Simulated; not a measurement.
# ScF3 (database structure): how the settings move a single-point run

Aim: see which settings change the result for ScF3 (database structure), by how much, and at what cost.

A COD entry behind a cell of this session may itself be a prediction, so a difference from it is no test against experiment.

Method: reference: DFT PBE, plane waves, PAW, scalar-relativistic, no spin polarisation.

### Step 1. The structure to begin with

It takes space group R-3c (No. 167, trigonal). The conventional cell has a = 5.180 Å, b = 5.180 Å, c = 13.935 Å, α = 90.00°, β = 90.00°, γ = 120.00°. Sc (site symmetry -3) has 6 F at 1.97 Å as nearest neighbours. Around F (site symmetry 2) lie 2 Sc at 1.97 Å.

Structure file:

```xyz
8
Lattice="2.5899 1.4953 4.6451 -2.5899 1.4953 4.6451 0.0000 -2.9906 4.6451" Properties=species:S:1:pos:R:3 pbc="T T T"
Sc    0.0000    0.0000    0.0000
Sc    0.0000    0.0000    6.9677
F     1.5599   -0.2887    8.1290
F    -0.5299    1.4953    8.1290
F    -1.0300   -1.2066    8.1290
F    -1.5599    0.2887    5.8064
F     0.5299   -1.4953    5.8064
F     1.0300    1.2066    5.8064
```

### Step 2. Baseline

input.yaml reads:

```yaml
crystal:
  lattice:
    - [2.58992309, 1.49529336, 4.64514402]
    - [-2.58992309, 1.49529336, 4.64514402]
    - [0.0, -2.99058672, 4.64514402]
  atoms:
    - { symbol: Sc, position: [0.0, 0.0, 0.0] }
    - { symbol: Sc, position: [0.5, 0.5, 0.5] }
    - { symbol: F, position: [0.8523, 0.25, 0.6477] }
    - { symbol: F, position: [0.6477, 0.8523, 0.25] }
    - { symbol: F, position: [0.25, 0.6477, 0.8523] }
    - { symbol: F, position: [0.1477, 0.75, 0.3523] }
    - { symbol: F, position: [0.3523, 0.1477, 0.75] }
    - { symbol: F, position: [0.75, 0.3523, 0.1477] }
  symmetry: { tolerance: 0.0003 }
kpoints:
  mp_grid: { grid: [4, 4, 4], shift: [0, 0, 0] }
magnetization:
  spin_polarized: false
scf:
  occupations: { method: fermi_dirac, width: 0.0374 }
hamiltonian:
  pseudopotentials: { kind: paw }
  xc: pbe
basis:
  ecutwfc: 420
output:
  forces: true
  stress: true
  eigenvalues: true
```

On the command line:

```
dft run input.yaml --threads 1 --pin off --max-ram 2560MiB --backend cpu --events-out ev --progress --plain --runs-dir out
```

Output, shortened:

```text
Warning: crystal.lattice misses the space group found at crystal.symmetry.tolerance 3.0e-4 in a digit that the deck types, which is why this is a warning: making the lattice exact moves one of its numbers by a whole unit of that number's last typed decimal, or more. The operation that it [...]
Warning: RAYON_NUM_THREADS=1 ignored (pool sized by the plan → 1); use --threads N
[...]
Pseudopotentials: kind: paw
Pseudopotential: Sc, paw, valence charge 11, recommended cutoff 420 eV (normal), Sc.paw
Pseudopotential: F, paw, valence charge 7, recommended cutoff 420 eV (normal), F.paw
Functional definition: PBE
[...]
Crystal: 8 atoms, lattice volume = 107.935 Å³
Basis set: ecut = 420 eV, 2115 PW (Γ), exchange–correlation on 80×80×80 points (8 copies of the dense FFT grid, shifted against one another)
Bands: 40, of which v1, the nominal top of the filled ones, is band 32 counted from 1 (31 counted from 0)
Symmetry: 12 space group operations
Space group: R-3c (ITA 167), of the structure as read, at distance tolerance 1.4e-3 Å
k-points: 13 of 64
[...]
SCF iter   1: F=—  HF=-9136.355174 eV  |F-HF|=—  |Δ(HF+E_count)|=         —  Δρ=8.88e-4  dr2=1.00e-3  ethr=1.77e-3  ⟨swp⟩=5.7  Hψ=2053  notcnv=0
[...]
SCF iter   6: F=-9136.355662 eV  HF=-9136.355662 eV  |F-HF|=2.03e-8  |Δ(HF+E_count)|=   4.65e-7  Δρ=2.71e-6  dr2=6.97e-9  ethr=1.56e-10  ⟨swp⟩=7.0  Hψ=1823  notcnv=0
[...]
SCF converged after 6 iterations
Free energy (F): -9136.355662 eV
[...]
E sigma→0 (E₀):  -9136.355662 eV
Fermi energy:    4.786558 eV
[...]
--- Forces (eV/Å), atoms counted from 1 ---
  atom   1  Sc     0.00000000    -0.00000000     0.00000000
  atom   2  Sc     0.00000000     0.00000000     0.00000000
  atom   3  F      0.24784114     0.42927345     0.00000000
  atom   4  F     -0.49568228    -0.00000000     0.00000000
  atom   5  F      0.24784114    -0.42927345    -0.00000000
  atom   6  F     -0.24784114    -0.42927345    -0.00000000
  atom   7  F      0.49568228     0.00000000    -0.00000000
  atom   8  F     -0.24784114     0.42927345     0.00000000
[...]
--- Stress (GPa, compression-positive) ---
       13.349305       0.000000       0.000000
        0.000000      13.349305       0.000000
       -0.000000       0.000000      12.969336
  P = ⅓ Tr σ = 13.2226 GPa (132.226 kbar)
--- Band table (eV; the first three rows and the last of 13) ---
[...]
```

It took 2.8 s on 1 thread of Intel Xeon Platinum 8488C (Sapphire Rapids), shared host; peak memory 0.44 GiB.

### Step 3. Variant: xc revpbe

input.yaml: that of step 2 with these lines changed.

```diff
@@ -23,3 +23,3 @@
   pseudopotentials: { kind: paw }
-  xc: pbe
+  xc: revpbe
 basis:
@@ -30 +30,5 @@
   eigenvalues: true
+  write_density: true
+  write_potential: true
+  elf: true
+  volumetric_format: npy
```

On the command line:

```
dft run input.yaml --threads 1 --pin off --max-ram 2560MiB --backend cpu --events-out ev --progress --plain --runs-dir out
```

Output, shortened:

```text
Warning: crystal.lattice misses the space group found at crystal.symmetry.tolerance 3.0e-4 in a digit that the deck types, which is why this is a warning: making the lattice exact moves one of its numbers by a whole unit of that number's last typed decimal, or more. The operation that it [...]
Warning: RAYON_NUM_THREADS=1 ignored (pool sized by the plan → 1); use --threads N
[...]
[... 3 set-up lines as earlier in the session ...]
Functional definition: revPBE
[...]
Crystal: 8 atoms, lattice volume = 107.935 Å³
Basis set: ecut = 420 eV, 2115 PW (Γ), exchange–correlation on 80×80×80 points (8 copies of the dense FFT grid, shifted against one another)
Bands: 40, of which v1, the nominal top of the filled ones, is band 32 counted from 1 (31 counted from 0)
[... 2 set-up lines as earlier in the session ...]
k-points: 13 of 64
[...]
SCF iter   1: F=—  HF=-9151.354963 eV  |F-HF|=—  |Δ(HF+E_count)|=         —  Δρ=3.94e-3  dr2=1.51e-2  ethr=1.77e-3  ⟨swp⟩=5.7  Hψ=2053  notcnv=0
[...]
SCF iter   6: F=-9151.353267 eV  HF=-9151.353267 eV  |F-HF|=1.51e-7  |Δ(HF+E_count)|=   4.89e-6  Δρ=6.24e-6  dr2=3.97e-8  ethr=1.56e-10  ⟨swp⟩=9.5  Hψ=3495  notcnv=0
[...]
SCF converged after 6 iterations
Free energy (F): -9151.353267 eV
[...]
E sigma→0 (E₀):  -9151.353267 eV
Fermi energy:    4.949540 eV
[...]
--- Forces (eV/Å), atoms counted from 1 ---
  atom   1  Sc     0.00000000     0.00000000     0.00000000
  atom   2  Sc     0.00000000    -0.00000000     0.00000000
  atom   3  F      0.28671619     0.49660701     0.00000000
  atom   4  F     -0.57343239    -0.00000000     0.00000000
  atom   5  F      0.28671619    -0.49660701    -0.00000000
  atom   6  F     -0.28671619    -0.49660701    -0.00000000
  atom   7  F      0.57343239    -0.00000000     0.00000000
  atom   8  F     -0.28671619     0.49660701     0.00000000
[...]
--- Stress (GPa, compression-positive) ---
       16.258820       0.000000       0.000000
        0.000000      16.258820       0.000000
        0.000000       0.000000      15.994218
  P = ⅓ Tr σ = 16.1706 GPa (161.706 kbar)
--- Band table (eV; the first three rows and the last of 13) ---
[...]
```

It took 3.2 s on 1 thread of Intel Xeon Platinum 8488C (Sapphire Rapids), shared host; peak memory 0.44 GiB.

After a change of functional the difference of the totals has no physical meaning; the pressure goes from 13.2 to 16.2 GPa, the gap on the mesh goes from 7.07 to 7.11 eV and the largest force goes from 0.50 to 0.57 eV/Å. At this fixed cell a higher pressure means that this functional prefers a larger volume than the reference.

### Step 4. Changed: mixing.algorithm broyden, mixing.beta 0.5, mixing.ndim 8, ecutwfc 400 eV

input.yaml: that of step 2 with these lines changed.

```diff
@@ -21,2 +21,3 @@
   occupations: { method: fermi_dirac, width: 0.0374 }
+  mixing: { algorithm: broyden, beta: 0.5, ndim: 8 }
 hamiltonian:
@@ -25,3 +26,3 @@
 basis:
-  ecutwfc: 420
+  ecutwfc: "400 eV"
 output:
@@ -30 +31,5 @@
   eigenvalues: true
+  write_density: true
+  write_potential: true
+  elf: true
+  volumetric_format: npy
```

On the command line:

```
dft run input.yaml --threads 1 --pin off --max-ram 2560MiB --backend cpu --events-out ev --progress --plain --runs-dir out
```

Output, shortened:

```text
Warning: crystal.lattice misses the space group found at crystal.symmetry.tolerance 3.0e-4 in a digit that the deck types, which is why this is a warning: making the lattice exact moves one of its numbers by a whole unit of that number's last typed decimal, or more. The operation that it [...]
Warning: basis.ecutwfc = 400 eV is below the records' recommended 420 eV, and the density's cutoff is lower with it unless basis.ecutrho_ratio is high enough to keep the records' density cutoff: compare with a run at a higher cutoff
Warning: RAYON_NUM_THREADS=1 ignored (pool sized by the plan → 1); use --threads N
[...]
[... 4 set-up lines as earlier in the session ...]
[...]
Crystal: 8 atoms, lattice volume = 107.935 Å³
Basis set: ecut = 400 eV, 1929 PW (Γ), exchange–correlation on 80×80×80 points (8 copies of the dense FFT grid, shifted against one another)
Bands: 40, of which v1, the nominal top of the filled ones, is band 32 counted from 1 (31 counted from 0)
[...]
SCF iter   6: F=-9136.304202 eV  HF=-9136.304202 eV  |F-HF|=7.58e-8  |Δ(HF+E_count)|=   6.22e-7  Δρ=6.76e-6  dr2=2.95e-8  ethr=1.56e-10  ⟨swp⟩=10.5  Hψ=3201  notcnv=0
[...]
SCF converged after 6 iterations
Stability not checked: this state was not tested for a lower state beside it, because the mixer in use, unlike msr1, does not test its closes by its own steps (another_mixer; see scf.mixing.algorithm and scf.lower_state_search)
Free energy (F): -9136.304202 eV
[...]
E sigma→0 (E₀):  -9136.304202 eV
Fermi energy:    4.785344 eV
[...]
--- Forces (eV/Å), atoms counted from 1 ---
  atom   1  Sc     0.00000000     0.00000000     0.00000000
  atom   2  Sc     0.00000000     0.00000000     0.00000000
  atom   3  F      0.24773065     0.42908208     0.00000000
  atom   4  F     -0.49546131     0.00000000     0.00000000
  atom   5  F      0.24773065    -0.42908208    -0.00000000
  atom   6  F     -0.24773065    -0.42908208    -0.00000000
  atom   7  F      0.49546131     0.00000000    -0.00000000
  atom   8  F     -0.24773065     0.42908208     0.00000000
[...]
--- Stress (GPa, compression-positive) ---
       13.333650       0.000000      -0.000000
       -0.000000      13.333650       0.000000
        0.000000       0.000000      12.948029
  P = ⅓ Tr σ = 13.2051 GPa (132.051 kbar)
--- Band table (eV; the first three rows and the last of 13) ---
[...]
```

Wall time 3.2 s (1 thread of Intel Xeon Platinum 8488C (Sapphire Rapids), shared host); peak memory 0.44 GiB.

Changing the mixing and cutoff moves the energy by +6.4 meV/atom. The lower cutoff gives the higher energy: the smaller basis describes the state less well. The log warns that the cutoff is under what these potentials recommend, so the shift is basis error.

### Step 5. Changing settings: xc_grid 3

input.yaml: that of step 2 with these lines changed.

```diff
@@ -26,2 +26,3 @@
   ecutwfc: 420
+  xc_grid: 3
 output:
```

On the command line:

```
dft run input.yaml --threads 1 --pin off --max-ram 2560MiB --backend cpu --events-out ev --progress --plain --runs-dir out
```

Output, shortened:

```text
Warning: crystal.lattice misses the space group found at crystal.symmetry.tolerance 3.0e-4 in a digit that the deck types, which is why this is a warning: making the lattice exact moves one of its numbers by a whole unit of that number's last typed decimal, or more. The operation that it [...]
Warning: RAYON_NUM_THREADS=1 ignored (pool sized by the plan → 1); use --threads N
[...]
[... 4 set-up lines as earlier in the session ...]
[...]
Crystal: 8 atoms, lattice volume = 107.935 Å³
Basis set: ecut = 420 eV, 2115 PW (Γ), exchange–correlation on 120×120×120 points (27 copies of the dense FFT grid, shifted against one another)
Bands: 40, of which v1, the nominal top of the filled ones, is band 32 counted from 1 (31 counted from 0)
[... 2 set-up lines as earlier in the session ...]
k-points: 13 of 64
[...]
SCF iter   1: F=—  HF=-9136.355250 eV  |F-HF|=—  |Δ(HF+E_count)|=         —  Δρ=8.88e-4  dr2=1.00e-3  ethr=1.77e-3  ⟨swp⟩=5.7  Hψ=2053  notcnv=0
[...]
SCF iter   6: F=-9136.355733 eV  HF=-9136.355733 eV  |F-HF|=2.03e-8  |Δ(HF+E_count)|=   4.65e-7  Δρ=2.71e-6  dr2=6.98e-9  ethr=1.56e-10  ⟨swp⟩=7.0  Hψ=1823  notcnv=0
[...]
SCF converged after 6 iterations
Free energy (F): -9136.355733 eV
[...]
E sigma→0 (E₀):  -9136.355733 eV
Fermi energy:    4.786560 eV
[...]
--- Forces (eV/Å), atoms counted from 1 ---
  atom   1  Sc     0.00000000     0.00000000    -0.00000000
  atom   2  Sc     0.00000000     0.00000000     0.00000000
  atom   3  F      0.24783788     0.42926780     0.00000000
  atom   4  F     -0.49567576     0.00000000    -0.00000000
  atom   5  F      0.24783788    -0.42926780    -0.00000000
  atom   6  F     -0.24783788    -0.42926780    -0.00000000
  atom   7  F      0.49567576     0.00000000     0.00000000
  atom   8  F     -0.24783788     0.42926780     0.00000000
[...]
--- Stress (GPa, compression-positive) ---
       13.349265      -0.000000      -0.000000
        0.000000      13.349265       0.000000
        0.000000       0.000000      12.969273
  P = ⅓ Tr σ = 13.2226 GPa (132.226 kbar)
--- Band table (eV; the first three rows and the last of 13) ---
[...]
```

Wall time 3.4 s (1 thread of Intel Xeon Platinum 8488C (Sapphire Rapids), shared host); peak memory 0.46 GiB.

Changing the numerical grids hardly moves the energy: 0.0 meV/atom.

### Step 6. Variant: chi_scale 0.0, ecutwfc 550 eV

input.yaml: that of step 2 with these lines changed.

```diff
@@ -21,2 +21,3 @@
   occupations: { method: fermi_dirac, width: 0.0374 }
+  initial_density: { chi_scale: 0.0 }
 hamiltonian:
@@ -25,3 +26,3 @@
 basis:
-  ecutwfc: 420
+  ecutwfc: "550 eV"
 output:
@@ -30 +31,5 @@
   eigenvalues: true
+  write_density: true
+  write_potential: true
+  elf: true
+  volumetric_format: npy
```

On the command line:

```
dft run input.yaml --threads 1 --pin off --max-ram 2560MiB --backend cpu --events-out ev --progress --plain --runs-dir out
```

Output, shortened:

```text
Warning: crystal.lattice misses the space group found at crystal.symmetry.tolerance 3.0e-4 in a digit that the deck types, which is why this is a warning: making the lattice exact moves one of its numbers by a whole unit of that number's last typed decimal, or more. The operation that it [...]
Warning: RAYON_NUM_THREADS=1 ignored (pool sized by the plan → 1); use --threads N
[...]
[... 4 set-up lines as earlier in the session ...]
[...]
Crystal: 8 atoms, lattice volume = 107.935 Å³
Basis set: ecut = 550 eV, 3191 PW (Γ), exchange–correlation on 90×90×90 points (8 copies of the dense FFT grid, shifted against one another)
Bands: 40, of which v1, the nominal top of the filled ones, is band 32 counted from 1 (31 counted from 0)
[... 2 set-up lines as earlier in the session ...]
k-points: 13 of 64
[...]
SCF iter   1: F=—  HF=-9141.124168 eV  |F-HF|=—  |Δ(HF+E_count)|=         —  Δρ=1.32e-1  dr2=1.62e1  ethr=3.10e-3  ⟨swp⟩=5.5  Hψ=1837  notcnv=0
[...]
SCF iter   8: F=-9136.384171 eV  HF=-9136.384171 eV  |F-HF|=5.34e-8  |Δ(HF+E_count)|=   2.75e-6  Δρ=4.75e-6  dr2=2.09e-8  ethr=1.56e-10  ⟨swp⟩=14.7  Hψ=3740  notcnv=0
[...]
SCF converged after 8 iterations
Free energy (F): -9136.384171 eV
[...]
E sigma→0 (E₀):  -9136.384171 eV
Fermi energy:    4.787201 eV
[...]
--- Forces (eV/Å), atoms counted from 1 ---
  atom   1  Sc     0.00000000     0.00000000     0.00000000
  atom   2  Sc     0.00000000     0.00000000    -0.00000000
  atom   3  F      0.24776281     0.42913777     0.00000000
  atom   4  F     -0.49552561    -0.00000000    -0.00000000
  atom   5  F      0.24776281    -0.42913777    -0.00000000
  atom   6  F     -0.24776281    -0.42913777    -0.00000000
  atom   7  F      0.49552561    -0.00000000     0.00000000
  atom   8  F     -0.24776281     0.42913777     0.00000000
[...]
--- Stress (GPa, compression-positive) ---
       13.349228       0.000000       0.000000
       -0.000000      13.349228       0.000000
       -0.000000       0.000000      12.974052
  P = ⅓ Tr σ = 13.2242 GPa (132.242 kbar)
--- Band table (eV; the first three rows and the last of 13) ---
[...]
```

It took 7.7 s on 1 thread of Intel Xeon Platinum 8488C (Sapphire Rapids), shared host; peak memory 0.47 GiB.

Changing the start and cutoff moves the energy by -3.6 meV/atom. More plane waves (550 against 420 eV) lower the energy, so the reference carries about that much basis error.

### Step 7. Comparison

```
                                                                        run     ending   energy change  pressure (GPa)  gap (eV)  force (eV/Å)  cycles   time
                                                                  reference  converged               0            13.2      7.07          0.50       6  2.8 s
                                                               1: xc revpbe  converged  not comparable            16.2      7.11          0.57       6  3.2 s
2: mixing.algorithm broyden, mixing.beta 0.5, mixing.ndim 8, ecutwfc 400 eV  converged   +6.4 meV/atom            13.2      7.07          0.50       6  3.2 s
                                                               3: xc_grid 3  converged    0.0 meV/atom            13.2      7.07          0.50       6  3.4 s
                                           4: chi_scale 0.0, ecutwfc 550 eV  converged   -3.6 meV/atom            13.2      7.07          0.50       8  7.7 s
```

Times don't compare one to one where runs were asked for different outputs or read a saved state (see the inputs); cycles may leave out searches for a lower state.

Residual by cycle in the longest SCF loop of each run; runs are numbered as in the table. The quantity is the density residual dr2, in eV.

```
cycle  reference    run 1    run 2   run 3   run 4
    1      0.001   0.0151  0.00131   0.001    16.2
    2     2.6e-4  0.00219   3.0e-4  2.6e-4   0.767
    3     6.0e-5   7.7e-4   1.1e-4  6.0e-5   0.271
    4     4.8e-6   2.5e-5   5.1e-6  4.8e-6  0.0168
    5     2.4e-7   2.0e-6   2.6e-7  2.4e-7  8.0e-4
    6     7.0e-9   4.0e-8   2.9e-8  7.0e-9  1.6e-5
    7          -        -        -       -  9.8e-7
    8          -        -        -       -  2.1e-8
```

What this shows: Of the converged runs whose energies compare with the reference's, «mixing.algorithm broyden, mixing.beta 0.5, mixing.ndim 8, ecutwfc 400 eV» moves the energy most (+6.4 meV/atom) and «xc_grid 3» least (0.0 meV/atom). Run 2 ran under the cutoff that the potentials recommend, as the log warns, so basis error is mixed into its values. The structure is not at rest: the sound run finds 13 GPa, so these are no properties of the relaxed crystal. 

These are semilocal Kohn-Sham gaps, which aren't the measured quantity. Such gaps usually fall short of the measured ones.
